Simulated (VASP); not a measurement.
# BP: molecular dynamics with the cell free or held by constraints

BP, F-43m (no. 216), 8 atoms in the cell. PBE, constrained or biased molecular dynamics; PAW potentials P, B (PBE set).

| Held coordinates | Spread of the volume (Å³) | Time (s) |
|---|---|---|
| none | 1.10 | 235 |
| volume held, shape free | 0.00 | 223 |
| angles held, lengths free | 1.08 | 253 |
| lengths in step, angles held | 0.64 | 222 |

Limits: each run has its own random start, so only a spread that vanishes tells of a constraint; the run is only 0.12 ps long, so its averages are rough.

## Input of the first row

INCAR:
```
PREC     = Normal         # precision mode
EDIFF    = 1E-5           # SCF threshold, eV
LREAL    = F              # projectors in reciprocal space
ALGO     = Normal         # electronic algorithm
NELMIN   = 4            
ISYM     = 0            
LWAVE    = F              # write WAVECAR
LCHARG   = F              # write CHGCAR
IBRION   = 0              # ionic algorithm
ISIF     = 3              # what is computed and relaxed
TEBEG    = 500          
POTIM    = 2.0            # step
RANDOM_SEED= 626023 0 0   
ENCUT    = 440            # plane-wave cutoff, eV
ISMEAR   = 0              # smearing method
SIGMA    = 0.05           # smearing width, eV
MDALGO   = 3            
LANGEVIN_GAMMA= 10 10        
LANGEVIN_GAMMA_L= 10           
PMASS    = 1000         
NSW      = 60             # ionic steps
```

KPOINTS:
```
k-points
0
Gamma
  4 4 4
```

POSCAR:
```
BP
1.0
    4.5380000000      0.0000000000      0.0000000000
    0.0000000000      4.5380000000      0.0000000000
    0.0000000000      0.0000000000      4.5380000000
P B
4 4
Direct
    0.2500000000      0.2500000000      0.2500000000
    0.2500000000      0.7500000000      0.7500000000
    0.7500000000      0.2500000000      0.7500000000
    0.7500000000      0.7500000000      0.2500000000
    0.0000000000      0.0000000000      0.0000000000
    0.0000000000      0.5000000000      0.5000000000
    0.5000000000      0.0000000000      0.5000000000
    0.5000000000      0.5000000000      0.0000000000
```

Commands:
```
cat potpaw_PBE.64/P/POTCAR potpaw_PBE.64/B/POTCAR > POTCAR
mpirun -np 4 vasp_std > vasp.out
```

ICONST of row 4:
```
LA 1 2 0
LA 1 3 0
LA 2 3 0
LR 1 0
LR 2 0
LR 3 0
S 1.0 0.0 0.0 0.0 0.0 0.0 0
S 0.0 1.0 0.0 0.0 0.0 0.0 0
S 0.0 0.0 1.0 0.0 0.0 0.0 0
S 0 0 0 1 -1 0 0
S 0 0 0 1 0 -1 0
```

VASP 6.6.1 took 235 s on 4 cores (Intel Xeon Platinum 8375C @ 2.90GHz (Ice Lake)), a shared host.
